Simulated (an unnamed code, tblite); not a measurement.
# Al₃GaN₄ with GFN2-xTB from a Python script

These are simulated results from tblite 0.8.0, not measurements. The cell began as a database structure and was relaxed with r2SCAN in plane waves (unnamed code). It may be hypothetical. All runs are without spin polarisation.

The symmetry is Pm (No. 6, monoclinic); conventional cell a = 5.038 Å, b = 3.125 Å, c = 5.410 Å, β = 90.0°, 10.65 Å³ an atom. Al is surrounded by 4 N at 1.88–1.90 Å; Al is surrounded by 4 N at 1.89–1.90 Å; Ga is surrounded by 4 N at 1.93–1.96 Å; N is surrounded by 3 Al at 1.89 Å and 1 Ga at 1.96 Å; N is surrounded by 4 Al at 1.90 Å; N is surrounded by 2 Al at 1.88–1.89 Å and 2 Ga at 1.93 Å; N is surrounded by 3 Al at 1.89–1.90 Å and 1 Ga at 1.94 Å.

tblite solves periodic systems at the zone centre alone, so the script builds a cluster of 2×3×2 conventional cells (96 atoms), which folds in a coarse mesh of k points.

run.py reads:

```python
import json
from ase import Atoms
from ase.build import make_supercell
from ase.units import Bohr, GPa, Hartree
from tblite.interface import Calculator

atoms = Atoms(['Al', 'Al', 'Al', 'Ga', 'N', 'N', 'N', 'N'],
              cell=[[5.0381685, 0.0, 3.43e-06], [0.0, 3.12496848, 0.0], [-0.00335264, 0.0, 5.41043663]],
              scaled_positions=[[0.500249413, 0.5, 0.167266342], [0.000670333, 0.5, 0.834913103], [0.001004783, 0.0, 0.331632289], [0.499487307, 0.0, 0.666204476], [0.110697226, 0.0, 0.666316073], [0.122667062, 0.5, 0.167127175], [0.625404014, 0.5, 0.840678688], [0.62341886, 0.0, 0.325862853]],
              pbc=True)
cluster = make_supercell(atoms, [[2, 0, 0], [0, 3, 0], [0, 0, 2]])
calc = Calculator('GFN2-xTB', cluster.numbers, cluster.positions / Bohr, lattice=cluster.cell[:] / Bohr, periodic=cluster.pbc)
calc.set('temperature', 0.02 / Hartree)
calc.set('max-iter', 150)
res = calc.singlepoint()
levels = res.get('orbital-energies') * Hartree
nv = round(res.get('orbital-occupations').sum() / 2)
cells = len(cluster) // len(atoms)
out = {'energy_per_cell': res.get('energy') * Hartree / cells, 'homo': levels[nv - 1], 'lumo': levels[nv],
       'stress': (-res.get('virial') * Hartree / cluster.get_volume() / GPa).tolist(), 'charges': res.get('charges')[:len(atoms)].tolist(), 'electrons': 2 * nv / cells}
json.dump(out, open('results.json', 'w'))
for key, value in out.items():
    print(key, value)
```

Command: `python run.py`.

The log:

```
------------------------------------------------------------
  cycle        total energy    energy error   density error
------------------------------------------------------------
      1     -183.2874113242  -1.8470443E+02   4.6598759E-01
      2     -195.6415987505  -1.2354187E+01   3.7651932E-01
      3     -197.9395804926  -2.2979817E+00   2.2623178E-01
      4     -197.3451894354   5.9439106E-01   2.2562239E-01
      5     -198.0341704784  -6.8898104E-01   1.3626650E-01
      6     -198.3059301058  -2.7175963E-01   5.1289063E-02
      7     -198.2837480847   2.2182021E-02   6.3643272E-02
      8     -198.3048712242  -2.1123139E-02   4.2309414E-02
      9     -198.3364699868  -3.1598763E-02   1.8594878E-02
     10     -198.3395970826  -3.1270958E-03   1.6798585E-02
     11     -198.3426092423  -3.0121597E-03   1.0030390E-02
     12     -198.3412286391   1.3806032E-03   8.0008491E-03
     13     -198.3427569604  -1.5283213E-03   3.8257244E-03
     14     -198.3429254663  -1.6850585E-04   2.8965099E-03
     15     -198.3428290715   9.6394728E-05   2.7481450E-03
     16     -198.3430742004  -2.4512883E-04   1.3323472E-03
     17     -198.3429779620   9.6238309E-05   1.2936306E-03
     18     -198.3430910299  -1.1306786E-04   5.8337158E-04
     19     -198.3431009504  -9.9204893E-06   3.1459797E-04
     20     -198.3430982840   2.6664426E-06   2.9862850E-04
     21     -198.3431017409  -3.4569400E-06   1.9970164E-04
     22     -198.3431018714  -1.3049737E-07   1.9634657E-04
     23     -198.3431014913   3.8010432E-07   1.9896013E-04
     24     -198.3431013653   1.2603408E-07   1.5245312E-04
     25     -198.3431004957   8.6953474E-07   1.6261001E-04
     26     -198.3430998319   6.6384365E-07   1.6809564E-04
     27     -198.3431017312  -1.8993462E-06   4.7598684E-05
     28     -198.3431017269   4.3140460E-09   4.5438472E-05
     29     -198.3431018072  -8.0256513E-08   3.1810933E-05
     30     -198.3431018188  -1.1609018E-08   2.6553602E-05
     31     -198.3431018236  -4.8055426E-09   2.6625631E-05
     32     -198.3431018247  -1.1398242E-09   2.6515097E-05
     33     -198.3431018247  -1.7735147E-11   2.6519666E-05
     34     -198.3431018231   1.6058550E-09   2.5147736E-05
     35     -198.3431018199   3.1830325E-09   2.1646625E-05
     36     -198.3431018222  -2.2385223E-09   1.7329507E-05
------------------------------------------------------------

energy_per_cell -449.76589241282863
homo -12.643249898399535
lumo -10.039805469105035
stress [[-4.928067272004653, -0.00020672752997231056, -0.17151807610420283], [-0.00020672752997205062, -6.042805458927066, 8.046078413572042e-05], [-0.1715180761042017, 8.046078413595674e-05, -6.902955153911973]]
charges [0.4958554299058202, 0.5082335167265547, 0.4998032511548154, -0.2741519916751486, -0.2971584110603771, -0.33440579764986955, -0.28751228290321174, -0.3105760553503534]
electrons 32.0
```

The cycle table is in hartree for the whole cluster, and the lines after it are in eV (the energy for one cell). The printed stress is in GPa and positive in compression, and the pressure is its mean diagonal.

GFN2-xTB gives a gap of 2.60 eV. On the same cell, plane-wave PBE (unnamed code, 6×8×6 k points and the special points) gives a gap of 3.58 eV and r2SCAN a gap of 4.15 eV; on shared hosts these took about 32 and 70 core-seconds on the 8-atom cell. Semilocal gaps usually lie below measured ones. xTB was fitted to molecules, so gaps, charges and pressures of solids can be far off, and the gap also depends on the size of the cluster.

The same script was run on cells scaled at fixed shape and fractional coordinates:

| volume (Å³/atom) | energy (meV/atom) | pressure (GPa, positive in compression) | gap (eV) |
| --- | --- | --- | --- |
| 9.37 | 32.2 | 9.74 | 3.37 |
| 10.01 | -5.4 | 3.72 | 2.94 |
| 10.65 | 0.0 | -5.96 | 2.60 |
| 11.29 | 38.2 | -12.80 | 2.31 |
| 11.93 | 99.1 | -17.53 | 2.05 |

A Birch-Murnaghan fit puts the minimum at 10.22 Å³/atom, 4.0 % below the given cell, with a bulk modulus of 156 GPa at fixed shape.

xTB was fitted mostly to molecules, and a small cluster samples few k points, so gaps, pressures and kinks along a curve can be far from a solid's.

Spin-orbit coupling is left out.
